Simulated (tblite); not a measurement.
Settings test, tblite on HgF2

Simulated with tblite 0.8.0. This is a test of settings. The cell began as a measured structure and was relaxed with r2SCAN+rVV10 in plane waves (unnamed code). All runs are without spin polarisation.

The symmetry is Fm-3m (No. 225, cubic); a = 5.520 Å in the conventional setting, 14.02 Å³ an atom. Hg is surrounded by 8 F at 2.39 Å; F is surrounded by 4 Hg at 2.39 Å.

The base run uses GFN1-xTB on a cluster of 96 atoms.

```python
import json
from ase import Atoms
from ase.build import make_supercell
from ase.units import Bohr, GPa, Hartree
from tblite.interface import Calculator

atoms = Atoms(['Hg', 'F', 'F'],
              cell=[[0.0, 2.76009531, 2.76009531], [2.76009531, 0.0, 2.76009531], [2.76009531, 2.76009531, 0.0]],
              scaled_positions=[[0.0, 0.0, 0.0], [0.25, 0.25, 0.25], [0.75, 0.75, 0.75]],
              pbc=True)
cluster = make_supercell(atoms, [[-2, 2, 2], [2, -2, 2], [2, 2, -2]])
calc = Calculator('GFN1-xTB', cluster.numbers, cluster.positions / Bohr, lattice=cluster.cell[:] / Bohr, periodic=cluster.pbc)
calc.set('temperature', 0.02 / Hartree)
calc.set('max-iter', 150)
res = calc.singlepoint()
levels = res.get('orbital-energies') * Hartree
nv = round(res.get('orbital-occupations').sum() / 2)
cells = len(cluster) // len(atoms)
out = {'energy_per_cell': res.get('energy') * Hartree / cells, 'homo': levels[nv - 1], 'lumo': levels[nv],
       'stress': (-res.get('virial') * Hartree / cluster.get_volume() / GPa).tolist(), 'charges': res.get('charges')[:len(atoms)].tolist(), 'electrons': 2 * nv / cells}
json.dump(out, open('results.json', 'w'))
for key, value in out.items():
    print(key, value)
```

Command: `python run.py`. It took 2.2 s on 1 thread of Arm Neoverse V2, with other jobs on the host, peak memory 0.11 GiB.

It converged with a gap of 0.94 eV and a pressure of -12.51 GPa (positive in compression). xTB was fitted to molecules, so gaps, charges and pressures of solids can be far off.

Each further run moved one setting: temperature (electronic temperature in eV); accuracy (scale of the thresholds); cluster (size of the cluster in conventional cells). Changes are from the base run, which isn't itself converged in every setting; energies of another Hamiltonian, functional, basis or charge aren't compared, and those at a high electronic temperature are mostly its entropy term.

```
                            setting  how it ended  gap change (eV)  energy change (meV/atom)  pressure change (GPa)  time (s)
                  temperature = 0.3     converged             0.06                     -14.2                   0.90       2.1
                  temperature = 0.1     converged             0.00                      -0.2                   0.06       2.1
                    accuracy = 0.01     converged             0.00                       0.0                   0.00       2.1
temperature = 2.0 (poor on purpose)     converged             0.77                   -1033.6                  22.01       2.1
  cluster = 1x1x1 (poor on purpose)     converged            -0.20                     141.7                  -0.61      0.65
```

temperature = 0.1 changes nothing that matters here. accuracy = 0.01 changes nothing that matters here.

Spin-orbit coupling is left out, which matters wherever the heavy atoms make up the band edges.
